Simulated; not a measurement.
# NiO: the effect of functional

Crystal: NiO.

```
Ni O
1.0
     0.00000    2.11335    2.11335
     2.11335    0.00000    2.11335
     2.11335    2.11335    0.00000
Ni O
1 1
Direct
  0.00000 0.00000 0.00000
  0.50000 0.50000 0.50000
```

The cell isn't the ideal one: volume scaled by 1.04.

Alike in all runs:

| Property | Result |
| --- | --- |
| Program | unnamed code |
| Task | single point |
| Potentials or basis | all-electron LAPW, scalar-relativistic |
| Cutoff | 368 eV (chosen from the basis error) |
| Basis error allowed | 0.001 eV/atom |
| k mesh | 11 × 11 × 11 |
| Occupations | fermi-dirac, width 0.05 eV |
| Spin | collinear spin, ferromagnetic start |
| Starting moments | [1.0, 0.0] μB |

Task: One run gave: gap on the mesh none; pressure -25.7 GPa; moment 0.31 μB. Which functional did it use?
A. r2SCAN
B. LDA
C. PBEsol

Result: B.

```tsv
functional	gap on the mesh (eV)	pressure (GPa)	moment (μB)
LDA	none	-25.7	0.31
PBEsol	none	-12.5	1.63
r2SCAN	1.06	-5.6	2.00
```

Caveats: semilocal functionals often make such compounds metallic where correlation or magnetic order opens a gap, which also shifts bond lengths (some runs); a cell with one magnetic atom can't hold antiferromagnetic order, which such compounds often take (some runs); an odd mesh through Γ misses points on the zone boundary, where band edges often lie (some runs).

A gap of «none» marks a metal or a gap under the smearing width.

Runs at the PBE level aren't shown here.

Wall time of the runs with 2 atoms in the input: PBEsol single point, 15 s; r2SCAN single point, 32 s; LDA single point, 43 s. They ran on 2 threads of Arm Neoverse V1. Launch command: `dft run input.yaml --threads 2 --pin off --max-ram 6144MiB --backend cpu --events-out ev --progress --plain --runs-dir out`. The times give a sense of scale, and aren't a controlled comparison. The hosts were shared, so the times are rough. The program was a development build.
